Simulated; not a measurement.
Runs of the program on GaN. Symmetry: Fm-3m, No. 225, cubic system. The conventional cell has a = 4.270 Å, b = 4.270 Å, c = 4.270 Å, α = 90.00°, β = 90.00°, γ = 90.00°. Around Ga (site symmetry m-3m) lie 6 N at 2.14 Å. N (site symmetry m-3m) is surrounded by 6 Ga at 2.14 Å. Measurements of this composition are mostly on another form, of space group No. 186.

```tsv
task	level	potentials or basis	k mesh	cutoff (eV)	basis error allowed	mesh quality	gap on the mesh (eV)	pressure (GPa)
band structure	PBEsol	all-electron LAPW, scalar-relativistic	11 × 11 × 11	347	0.001 eV/atom	not flagged	0.47	(a)
band structure	LDA	all-electron LAPW, scalar-relativistic	11 × 11 × 11	347	0.001 eV/atom	not flagged	0.34	-13.5
single point	HSE06	all-electron PAW datasets made for the crystal	6 × 6 × 6	430	-	coarse	(b)	(c)
band structure	r2SCAN	all-electron LAPW, scalar-relativistic	11 × 11 × 11	347	0.001 eV/atom	not flagged	1.07	-8.3
```

Alike in all rows: no spin polarisation; cell as given; smearing fermi-dirac 0.05 eV.

Task: Estimate the missing entries.

Result: (a) -7.6; (b) 1.63; (c) -9.8.

Caveats: some runs use coarse meshes; the mesh misses the band edges, which the band path finds closer together (some runs).

A k mesh can miss the band edges, and the runs leave out spin-orbit coupling on Ga.

The runs don't all hold the same shells in valence.

Runs at the PBE level aren't shown here.

Wall times with 2 atoms in the input: LDA band structure, 12 s; PBEsol band structure, 13 s; r2SCAN band structure, 16 s; HSE06 single point, 1.8 min. They ran on one thread of Arm Neoverse V1. Launch command: `dft run input.yaml --threads 1 --pin off --max-ram 3072MiB --backend cpu --events-out ev --progress --plain --runs-dir out`. This isn't a like-for-like benchmark. The hosts were shared, and the program was a development build.
